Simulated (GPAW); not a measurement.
The system is ScB2.

```
CELL_PARAMETERS angstrom
3.15000 0.00000 0.00000
-1.57500 2.72798 0.00000
0.00000 0.00000 3.52000
ATOMIC_POSITIONS crystal
Sc 0.00000 0.00000 0.00000
B 0.66667 0.33333 0.50000
B 0.33333 0.66667 0.50000
```

Base run:

```yaml
Program: GPAW 26.7.0
Functional: PBEsol
Potentials_or_basis: PAW data sets generated in the run's folder for this functional
Cutoff: 800 eV
Basis: pw
k_mesh: 10 × 10 × 8
Occupations: gaussian, width 0.05 eV
Spin: no spin polarisation
```

Its results: band gap on the k mesh none (metal or under the smearing width); pressure -5.0 GPa.

Q: The run is repeated on the same cell with these changes: functional from PBEsol to PBE; potentials or basis from PAW data sets generated in the run's folder for this functional to GPAW PAW data sets (gpaw-data 1.2.1). What comes out?

A: Band gap on the k mesh none (metal or under the smearing width); pressure -1.3 GPa.

Wall times with 3 atoms in the input: PBEsol single point, 36 s; PBE single point, 38 s. They ran on one thread of Intel Xeon Platinum 8488C (Sapphire Rapids). The times give a sense of scale, and aren't a controlled comparison. The hosts were shared with other jobs, which can slow a run.
